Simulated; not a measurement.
Crystal: CaHBr.

```
Br Ca H
1.0
     3.85800    0.00000    0.00000
     0.00000    3.85800    0.00000
     0.00000    0.00000    7.91100
Br Ca H
2 2 2
Direct
  0.50000 0.00000 0.33000
  0.00000 0.50000 0.67000
  0.50000 0.00000 0.86000
  0.00000 0.50000 0.14000
  0.50000 0.50000 0.00000
  0.00000 0.00000 0.00000
```

Base run:

* Program: an electronic-structure code
* Functional: LDA
* Potentials or basis: all-electron LAPW, scalar-relativistic
* Cutoff: 175 eV (chosen from the basis error)
* Basis error allowed: 0.002 eV/atom
* k mesh: 7 × 7 × 4
* Occupations: fermi-dirac, width 0.05 eV
* Spin: no spin polarisation

Its results: band gap on the k mesh 3.56 eV, indirect (least direct gap 3.81 eV); pressure -2.6 GPa; largest force 1.115 eV/Å.

Task: The run is repeated on the same cell with these changes: functional from LDA to r2SCAN. What comes out?

Result: Band gap on the k mesh 4.37 eV, indirect (least direct gap 4.71 eV); pressure 0.7 GPa; largest force 1.247 eV/Å.

r2SCAN gives the wider gap, since meta-GGAs in the generalised Kohn-Sham scheme recover part of the derivative discontinuity.

Caveats: the mesh misses the band edges, which the band path finds closer together; forces of over 1 eV/Å show positions far from the minimum, so gaps and moduli don't describe the material at rest.

Wall time of the runs with 6 atoms in the input: LDA band structure, 7.7 s; r2SCAN band structure, 8.7 s. They ran on 4 threads of Intel Xeon 6975P-C (Granite Rapids). Launch command: `dft run input.yaml --threads 4 --pin off --max-ram 12288MiB --backend cpu --events-out ev --progress --plain --runs-dir out`. Each time covers all that its run computed. The hosts were shared, and the program was a development build.
